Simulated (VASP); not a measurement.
## TmP: equation of state with PBE

Crystal: TmP.

```
Tm P
1.0
     0.00000    2.78784    2.78784
     2.78784    0.00000    2.78784
     2.78784    2.78784    0.00000
Tm P
1 1
Direct
  0.00000 0.00000 0.00000
  0.50000 0.50000 0.50000
```

The cell comes from a database or a generator and needn't be the stable form of this composition.

```
Program             : VASP 6.6.1
Task                : equation of state
Functional          : PBE
Potentials or basis : VASP PAW PBE potentials, release 64 (Tm, P)
Cutoff              : 520 eV
k mesh              : 8 × 8 × 8
Occupations         : fermi-dirac, width 0.05 eV
Spin                : collinear spin, ferromagnetic start
Starting moments    : [2.0, 0.0] μB
```

* Equilibrium volume: 22.18 Å³/atom (rough: see the caveat)
* Bulk modulus: 43 GPa (rough)

Energy against volume, from the lowest point:
| volume (Å³/atom) | energy (meV/atom) |
| --- | --- |
| 20.367 | 60.00 |
| 20.800 | 25.63 |
| 21.234 | 12.79 |
| 21.667 | 4.49 |
| 22.100 | 0.37 |
| 22.534 | 0.00 |
| 22.967 | 3.06 |

All runs of the series together: 23 min on 1 thread of Intel(R) Xeon(R) Platinum 8488C (Sapphire Rapids), with other jobs on the host.

Caveat: the fit is doubtful: noisy points or a state that changes with volume; the magnetic or orbital state may not be the lowest; without U or exact exchange the f levels are misplaced, which can close gaps and shift moments and volumes. The state reached can hang on the start; a lower one may exist.
